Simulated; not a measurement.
**Two self-consistent states of YbBi2BrO4**

Aim: solve YbBi2BrO4 (a database entry, slightly rescaled) from each of its saved states, at one geometry and mesh, and see which is lowest and how they differ.

Method: DFT, r2SCAN, plane waves, PAW.

## 1. The structure

It takes space group P4/mmm (No. 123, tetragonal). The conventional cell has a = 3.886 Å, b = 3.886 Å, c = 9.217 Å, α = 90.00°, β = 90.00°, γ = 90.00°. Around Br (site symmetry 4/mmm) lie 8 Bi at 3.47 Å. Around Bi (site symmetry 4mm) lie 4 O at 2.24 Å. Around O (site symmetry 2mm) lie 2 Bi at 2.24 Å and 2 Yb at 2.38 Å. Yb (site symmetry 4/mmm) has 8 O at 2.38 Å as nearest neighbours.

In its conventional cell, by symmetry (the run takes the cell typed in the input):

```cif
data_structure
_symmetry_space_group_name_H-M 'P4/mmm'
_symmetry_Int_Tables_number 123
_cell_length_a 3.8858
_cell_length_b 3.8858
_cell_length_c 9.2174
_cell_angle_alpha 90.000
_cell_angle_beta 90.000
_cell_angle_gamma 90.000
_cell_volume 139.18
loop_
_atom_site_label
_atom_site_type_symbol
_atom_site_symmetry_multiplicity
_atom_site_Wyckoff_symbol
_atom_site_fract_x
_atom_site_fract_y
_atom_site_fract_z
_atom_site_occupancy
Br1 Br 1 b 0.00000 0.00000 0.50000 1
Bi1 Bi 2 h 0.50000 0.50000 0.72930 1
O1 O 4 i 0.50000 0.00000 0.85100 1
Yb1 Yb 1 a 0.00000 0.00000 0.00000 1
```

The states: A, no atom with a moment over 0.3 μB (no spin polarisation); B, Yb8 up (collinear spin). Each run reads its own saved solution as saved_state.

## 2. Run from state A

input.yaml

```yaml
crystal:
  lattice:
    - [3.88576522, 0.0, 0.0]
    - [0.0, 3.88576522, 0.0]
    - [0.0, 0.0, 9.21744823]
  atoms:
    - { symbol: Br, position: [0.0, 0.0, 0.5] }
    - { symbol: Bi, position: [0.5, 0.5, 0.7293] }
    - { symbol: Bi, position: [0.5, 0.5, 0.2707] }
    - { symbol: O, position: [0.5, 0.0, 0.851] }
    - { symbol: O, position: [0.0, 0.5, 0.851] }
    - { symbol: O, position: [0.5, 0.0, 0.149] }
    - { symbol: O, position: [0.0, 0.5, 0.149] }
    - { symbol: Yb, position: [0.0, 0.0, 0.0] }
kpoints:
  mp_grid: { grid: [6, 6, 3], shift: [0, 0, 0] }
magnetization:
  spin_polarized: false
scf:
  occupations: { method: fermi_dirac }
  lower_state_search: "off"
  max_iter: 200
hamiltonian:
  pseudopotentials: { kind: paw }
  xc: r2scan
basis:
  ecutwfc: 500
  fft_grid_basis: typed
output:
  forces: true
  stress: true
  eigenvalues: true
  bader: true
  populations: true
  elf: true
  write_potential: true
  volumetric_format: npy
  dos:
    e_range: [-12, 8]
    de: 0.05
    projected: { site_lists: { Bi: [Bi], Br: [Br], O: [O], Yb: [Yb] } }
  write_density: true
checkpoint:
  read: saved_state
```

On the command line:

```
$ dft run input.yaml --threads 1 --pin off --max-ram 2560MiB --backend cpu --events-out ev --progress --plain --runs-dir out
```

What it wrote:

```text
Warning: RAYON_NUM_THREADS=1 ignored (pool sized by the plan → 1); use --threads N
Yb: projections on atomic orbitals take those of the free atom [Kr 4d10] 4f14 5s2 5p6 5d0 6s2, of charge +0.00 (hamiltonian.pseudopotentials.projection_atoms); the dataset's partial waves leave at most 1.5e-4 of an orbital's norm unspanned inside its sphere
Engine: dft, x86_64-unknown-linux-gnu
Pseudopotentials: kind: paw
Pseudopotential: Br, paw, valence charge 7, recommended cutoff 500 eV (meta_gga), Br.paw
Pseudopotential: Bi, paw, valence charge 15, recommended cutoff 500 eV (meta_gga), Bi.paw
Pseudopotential: O, paw, valence charge 6, recommended cutoff 500 eV (meta_gga), O.paw
Pseudopotential: Yb, paw, valence charge 24, recommended cutoff 500 eV (meta_gga), Yb.paw
Functional definition: r2SCAN
  parameter k0 = 0.174
  parameter k1 = 0.065
  parameter a1 = 4.9479
  exchange = r2scan_x(k0 = k0, k1 = k1, a1 = a1)
  correlation = r2scan_c
Crystal: 8 atoms, lattice volume = 139.176 Å³
Basis set: ecut = 500 eV, 3505 PW (Γ), exchange–correlation on 120×120×288 points (64 copies of the dense FFT grid, shifted against one another)
Bands: 51, of which v1, the nominal top of the filled ones, is band 43 counted from 1 (42 counted from 0)
Symmetry: 16 space group operations
Space group: P4/mmm (ITA 123), of the structure as read, at distance tolerance 5.2e-5 Å
k-points: 20 of 108
Non-local potential: Br, projectors of the file, l = 0: 2, l = 1: 2, l = 2: 2
Non-local potential: Bi, projectors of the file, l = 0: 2, l = 1: 2, l = 2: 2, l = 3: 2
Non-local potential: O, projectors of the file, l = 0: 2, l = 1: 2, l = 2: 1
Non-local potential: Yb, projectors of the file, l = 0: 3, l = 1: 2, l = 2: 2, l = 3: 3
PAW form: soft (Blöchl's): semilocal exchange-correlation on the pseudo side does not see the compensation charge
PAW frozen core: Br, regenerated for the run's functional (the file was generated under x = pbe(κ = 0.804, μ = 0.2195149727645171), c = pbe(β = 0.06672455060314922))
PAW frozen core: Bi, regenerated for the run's functional (the file was generated under x = pbe(κ = 0.804, μ = 0.2195149727645171), c = pbe(β = 0.06672455060314922))
PAW frozen core: O, regenerated for the run's functional (the file was generated under x = pbe(κ = 0.804, μ = 0.2195149727645171), c = pbe(β = 0.06672455060314922))
PAW frozen core: Yb, regenerated for the run's functional (the file was generated under x = pbe(κ = 0.804, μ = 0.2195149727645171), c = pbe(β = 0.06672455060314922))
PAW one-centre angular grid: Br, 302 points (default); XC on 160 Gauss nodes
PAW one-centre angular grid: Bi, 590 points (default); XC on 160 Gauss nodes
PAW one-centre angular grid: O, 302 points (default); XC on 160 Gauss nodes
PAW one-centre angular grid: Yb, 2702 points (default); XC on 160 Gauss nodes
Initial density: read from a saved state, or passed on in memory by an earlier SCF of this step, an earlier step, the calling program or the single point that the run made first
Initial wavefunctions: pseudopotential atomic-orbital guess
Functional: x = r2scan, c = r2scan; τ floored in thin density (d = 2e-4 eV/Å³)
iter 1 solved again at ethr=4.79e-6 eV; its pass at ethr=3.10e-3 eV (dr2=4.08e-3 eV) is discarded
SCF iter   1: F=-43700.522333 eV  HF=-43700.519918 eV  |F-HF|=2.42e-3  |Δ(HF+E_count)|=         —  Δρ=1.61e-3  dr2=3.89e-3  dr2_τ=1.22e-3  ethr=4.79e-6  ⟨swp⟩=3.1  Hψ=6906  notcnv=0
preconditioner: auto → LDOS  [metal: Δε(μ)=0.132 eV  Ē_g=16.084 eV  σ=0.100 eV  W_gap=0.31  n_scr=38 (ndim 8)  ℏωp=28.7 eV  f_vac=0.019  D(μ)=6.35/eV (n_scr^D=56)  β→1.0]
SCF iter   2: F=-43700.521952 eV  HF=-43700.526121 eV  |F-HF|=4.17e-3  |Δ(HF+E_count)|=   6.20e-3  Δρ=8.14e-4  dr2=4.56e-3  dr2_τ=5.24e-5  ethr=4.58e-6  ⟨swp⟩=2.0  Hψ=2056  notcnv=0
SCF iter   3: F=-43700.524059 eV  HF=-43700.525200 eV  |F-HF|=1.14e-3  |Δ(HF+E_count)|=   9.21e-4  Δρ=7.69e-4  dr2=8.33e-4  dr2_τ=1.37e-5  ethr=4.58e-6  ⟨swp⟩=2.0  Hψ=1866  notcnv=0
SCF iter   4: F=-43700.524617 eV  HF=-43700.525130 eV  |F-HF|=5.13e-4  |Δ(HF+E_count)|=   7.00e-5  Δρ=6.01e-4  dr2=4.51e-4  dr2_τ=1.90e-5  ethr=9.80e-7  ⟨swp⟩=1.1  Hψ=1102  notcnv=0
SCF iter   5: F=-43700.524560 eV  HF=-43700.525200 eV  |F-HF|=6.40e-4  |Δ(HF+E_count)|=   7.02e-5  Δρ=5.21e-4  dr2=3.78e-4  dr2_τ=1.46e-6  ethr=5.30e-7  ⟨swp⟩=1.0  Hψ=1100  notcnv=0
SCF iter   6: F=-43700.525106 eV  HF=-43700.525151 eV  |F-HF|=4.49e-5  |Δ(HF+E_count)|=   4.94e-5  Δρ=1.67e-4  dr2=3.40e-5  dr2_τ=7.60e-7  ethr=4.44e-7  ⟨swp⟩=2.0  Hψ=1240  notcnv=0
SCF iter   7: F=-43700.525124 eV  HF=-43700.525131 eV  |F-HF|=7.66e-6  |Δ(HF+E_count)|=   1.92e-5  Δρ=7.48e-5  dr2=7.44e-6  dr2_τ=1.87e-7  ethr=4.00e-8  ⟨swp⟩=2.0  Hψ=1135  notcnv=0
SCF iter   8: F=-43700.525131 eV  HF=-43700.525132 eV  |F-HF|=7.16e-8  |Δ(HF+E_count)|=   9.83e-8  Δρ=9.42e-6  dr2=1.53e-7  dr2_τ=5.33e-9  ethr=8.76e-9  ⟨swp⟩=2.0  Hψ=1163  notcnv=0
SCF iter   9: F=-43700.525131 eV  HF=-43700.525132 eV  |F-HF|=7.56e-8  |Δ(HF+E_count)|=   2.92e-9  Δρ=7.21e-6  dr2=6.36e-8  dr2_τ=3.50e-9  ethr=1.18e-10  ⟨swp⟩=11.2  Hψ=8638  notcnv=0
the search or the solves at the SCF's close seem to have found levels that the self-consistency loop had missed (the run counts 1). By its estimate they hold under 1e-12 electrons; where the run keeps them, the occupations were computed again with them
SCF 1 converged in 9 iterations: F = -43700.525131 eV  dr2 = 6.36e-8
SCF converged after 9 iterations
Free energy (F): -43700.525131 eV
Harris-Foulkes:  -43700.525132 eV  (|F-HF|=7.56e-8)
Internal energy: -43700.299768 eV  (E = F + TS)
E sigma→0 (E₀):  -43700.412450 eV
Entropy (-TS):   -0.225363 eV (-28.170 meV/atom)
Fermi energy:    9.304043 eV
--- Per-component energies (eV) ---
  E_band       = -219.068378
  E_kinetic    = 1806.244109
  E_local      = -13783.565189  (includes V_loc(G=0)·N_el)
  E_nonlocal   = 1899.690902
  E_hartree    = 5738.411420
  E_xc         = -995.551923
  E_vxc        = -1090.239866  (∫ρ·V_xc dr)
  E_paw        = -31630.135028  (= ΣΔE_a)
  E_vpaw       = -596.403071  (= ΣTr[D̂ρ^β])
  E_aug_tail   = 0.003543  (compensation charges beyond the density's cutoff)
  E_vtau       = 68.398845  (kinetic-family band-sum trace: ∫τ·v_τ [+ j·A + Jᵃ·Aᵃ] dr)
  E_ewald      = -6737.711944
  E_core_change = 2.314343  (= ΣΔE_core)
  E_smearing   = -0.225363  (= −TS)
  E_closure    = -0.000000  (closes the sum)
  Σ components = -43700.525131   (vs F -43700.525131, Δ=0.00e0)
--- Forces (eV/Å), atoms counted from 1 ---
  atom   1  Br    -0.00000000    -0.00000000     0.00000000
  atom   2  Bi     0.00000000     0.00000000     0.53712588
  atom   3  Bi    -0.00000000     0.00000000    -0.53712588
  atom   4  O      0.00000000     0.00000000    -0.09172721
  atom   5  O     -0.00000000     0.00000000    -0.09172721
  atom   6  O     -0.00000000     0.00000000     0.09172721
  atom   7  O      0.00000000     0.00000000     0.09172721
  atom   8  Yb     0.00000000    -0.00000000     0.00000000
  max |Σ_I F_I| component: 1.39e-17 eV/Å
--- Stress (GPa, compression-positive) ---
       -2.469066       0.000000       0.000000
        0.000000      -2.469066       0.000000
        0.000000       0.000000      -1.812305
  P = ⅓ Tr σ = -2.2501 GPa (-22.501 kbar)
--- Band table (eV; the first three rows and the last of 20) ---
  k-point 0: bands = ["-43.0438", "-14.6789", "-14.3993", "-14.3993", "-13.9789", "-13.9740", "-13.7830", "-13.7705", "-13.7650", "-13.7650", "-13.7621", "-13.7621", "-13.6948", "-13.6946", "-10.1930", "-9.4883", "-8.0931", "-7.7888", "-5.5015", "0.3936", "0.4316", "4.6028", "4.6028", "4.7939", "4.7939", "6.2331", "6.3372", "7.0688", "7.6291", "7.6291", "7.6628", "7.6628", "7.7064", "7.7928", "7.7928", "8.2505", "8.5794", "8.6272", "8.6272", "9.1225", "9.1225", "9.2099", "9.2109", "10.7668", "13.1068", "14.7891", "14.7891", "15.2745", "15.5911", "15.5911", "16.4167"]
  k-point 1: bands = ["-43.0438", "-14.6789", "-14.3993", "-14.3993", "-13.9787", "-13.9742", "-13.7807", "-13.7730", "-13.7670", "-13.7670", "-13.7601", "-13.7601", "-13.6948", "-13.6946", "-10.1880", "-9.4954", "-8.0931", "-7.7888", "-5.4944", "0.1446", "0.6904", "4.5727", "4.5727", "4.8301", "4.8301", "6.2347", "6.2517", "7.2412", "7.5498", "7.5498", "7.7036", "7.7360", "7.7360", "7.7931", "7.7931", "8.1036", "8.5794", "8.6246", "8.6246", "9.1226", "9.1226", "9.1485", "9.2096", "11.0979", "12.6787", "14.8077", "14.8077", "15.5108", "15.5780", "15.5780", "16.4893"]
  k-point 2: bands = ["-43.0430", "-14.6559", "-14.4970", "-14.3961", "-13.9557", "-13.9466", "-13.8021", "-13.7813", "-13.7644", "-13.7643", "-13.7628", "-13.7557", "-13.6987", "-13.6982", "-9.9792", "-9.4069", "-8.1420", "-7.9097", "-5.4309", "0.1909", "0.3307", "4.5869", "4.6391", "4.7637", "4.8971", "6.1887", "6.3227", "7.0057", "7.1059", "7.3921", "7.5276", "7.6433", "7.6482", "7.7316", "7.8748", "8.4242", "8.5990", "8.6241", "8.6267", "9.0320", "9.0829", "9.1651", "9.1857", "11.7567", "13.0944", "14.2983", "14.9801", "15.1032", "15.3166", "15.6025", "16.6111"]
  k-point 19: bands = ["-43.0368", "-14.7562", "-14.7562", "-14.4403", "-13.8957", "-13.8957", "-13.8258", "-13.8258", "-13.7370", "-13.7301", "-13.7282", "-13.7209", "-13.7042", "-13.7041", "-8.6455", "-8.6455", "-8.4004", "-8.4004", "-5.0150", "-1.5283", "-1.4194", "4.7372", "5.2592", "5.2592", "5.7567", "5.7567", "5.7639", "5.8749", "6.3184", "7.0002", "7.0002", "7.1930", "7.9594", "8.0325", "8.0800", "8.1720", "8.5921", "8.5921", "8.6477", "8.8622", "8.8864", "8.8864", "9.6299", "12.8536", "12.8536", "14.0385", "14.5043", "14.5043", "15.1560", "16.4687", "16.7131"]
--- Löwdin populations: 8 sites ---
  site symbol       q [e]
     0     Br      7.4525
     1     Bi     13.5494
     2     Bi     13.5494
     3      O      6.7435
     4      O      6.7435
     5      O      6.7435
     6      O      6.7435
     7     Yb     23.1586
  spilling = 0.003720 (of n_electrons = 85.000000)
--- Bader charges: 8 sites ---
  site symbol  charge [e]  shift [e]
     0     Br     -0.7196     0.0000
     1     Bi      1.8523     0.0004
     2     Bi      1.8523     0.0004
     3      O     -1.2776     0.0001
     4      O     -1.2776     0.0001
     5      O     -1.2776     0.0001
     6      O     -1.2776     0.0001
     7     Yb      2.1253     0.0001
  estimated error of the sums over rays = 2.9e-4 e
```

Run time: 49 s. Hardware: 1 thread of Intel Xeon 6975P-C (Granite Rapids), shared host; peak memory 0.8 GiB.

## 3. State A: levels and charges

States per cell by energy window, from dos.tsv and pdos.tsv (tetrahedra; eV from the Fermi level):

```
from    to  total  Bi p  Br p   O p   Yb f
-6.0  -5.0   0.24  0.06  0.02  0.13   0.00
-5.0  -4.0   6.27  1.35  0.52  3.84   0.04
-4.0  -3.0   4.92  0.59  0.53  3.29   0.07
-3.0  -2.0   7.73  0.41  2.02  4.56   0.14
-2.0  -1.0   9.69  0.23  2.11  5.76   1.03
-1.0   0.0  14.71  0.17  0.27  1.60  12.37
 0.0   1.0   0.47  0.00  0.00  0.15   0.30
 1.0   2.0   0.01  0.01  0.00  0.00   0.00
 2.0   3.0   0.27  0.17  0.01  0.02   0.00
 3.0   4.0   2.27  1.47  0.06  0.26   0.00
 4.0   5.0   3.58  2.12  0.10  0.60   0.00
```

Gathered by element (positive charge: electrons given up): Löwdin charges also hold the electrons that the projection spills.

```
element  atoms  Bader charge (e)  Bader volume (Å³)  Löwdin charge (e)
     Br      1             -0.72               32.4              -0.45
     Bi      2             +1.85               20.2              +1.45
      O      4             -1.28               13.5              -0.74
     Yb      1             +2.13               12.4              +0.84
```

Löwdin charges rest on a small set of atomic orbitals that misses 0.4 % of the electrons, so they need not add up to the cell's charge and can differ from Bader's even in sign.

(Continued in part 2 of 2.)
